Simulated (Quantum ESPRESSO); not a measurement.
TiAu, 2 atoms in the cell. The structure is hexagonal, space group P-6m2 (No. 187). Conventional cell: a = 2.986 Å, b = 2.986 Å, c = 4.554 Å, α = 90.00°, β = 90.00°, γ = 120.00°. Au (site symmetry -6m2) is surrounded by 6 Ti at 2.86 Å and 6 Au at 2.99 Å. Ti (site symmetry -6m2) is surrounded by 6 Au at 2.86 Å and 6 Ti at 2.99 Å. Measurements of this composition are mostly on another form, of space group No. 51.

| Property | Result |
| --- | --- |
| Program | Quantum ESPRESSO 7.5 |
| Task | single point |
| Functional | PBE |
| Potentials or basis | SSSP 1.3 efficiency PBE |
| Cutoff | 816 eV |
| Density cutoff | 5987 eV |
| k mesh | 10 × 10 × 6 |
| Occupations | fermi-dirac, width 0.05 eV |
| Spin | no spin polarisation |
| Mixing beta | 0.5 |
| Most SCF iterations | 120 |
| SCF threshold | 4e-10 Ry |

Potentials or basis: SSSP 1.3 efficiency PBE.

Launch:

```sh
$ OMP_NUM_THREADS=1 pw.x -in pw.in > pw.out
$ OMP_NUM_THREADS=1 pp.x -in pp_density.in > pp_density.out
$ OMP_NUM_THREADS=1 pp.x -in pp_potential.in > pp_potential.out
```

Hardware: 1 thread of Arm Neoverse V1 (shared host).

Question: How long does it take, and how much memory?

Answer: Wall time 76 s on 1 thread of Arm Neoverse V1, on a shared host, peak memory 0.22 GiB. Counts: scf iterations 18, k pools 1, bands 23, k points 56, g dense 37023.
